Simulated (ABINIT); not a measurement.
Crystal: TiSe2.

```xyz
3
Lattice="3.5360 0.0000 0.0000 -1.7680 3.0623 0.0000 0.0000 0.0000 6.0040" Properties=species:S:1:pos:R:3 pbc="T T T"
Se    1.7680    1.0208    4.4718
Se    0.0000    2.0415    1.5322
Ti    0.0000    0.0000    0.0000
```

Base run:

```yaml
Program: ABINIT 10.8.3 (patched build)
Functional: OLYP
Potentials_or_basis: JTH PAW PBE v2.0
Cutoff: 408 eV
k_mesh: 9 × 9 × 5
Occupations: fermi-dirac, width 0.05 eV
Spin: no spin polarisation
```

Its results: band gap on the k mesh none (metal or under the smearing width); pressure 2.3 GPa; largest force 0.228 eV/Å.

Task: After a change of settings the same cell gave: band gap on the k mesh none (metal or under the smearing width); pressure -2.2 GPa; largest force 0.073 eV/Å. Which change was it?
A. functional from OLYP to rPW86PBE
B. functional from OLYP to LDA; potentials or basis from JTH PAW PBE v2.0 to JTH PAW LDA v2.0
C. functional from OLYP to PBE; k mesh from 9 × 9 × 5 to 5 × 5 × 3
D. functional from OLYP to PBEsol

Result: D.

PBEsol binds more tightly than OLYP, so the same cell stands under less pressure.

Caveats: the PAW data sets were made with another functional, which shifts forces and pressure a little; this functional lacks dispersion, which binds the layers, so the pressure and a relaxed spacing across them are unreliable.

Time and hardware: 12 timed runs behind this (inputs of 3 atoms) took 13 to 91 s of wall time each (median 69 s), on one thread of Arm Neoverse V1. Among them: PBE single point, 13 s; LDA band structure, 62 s; OLYP band structure, 68 s; rPW86PBE band structure, 91 s. The times give a sense of scale, and aren't a controlled comparison. The hosts were shared, so the times are rough.
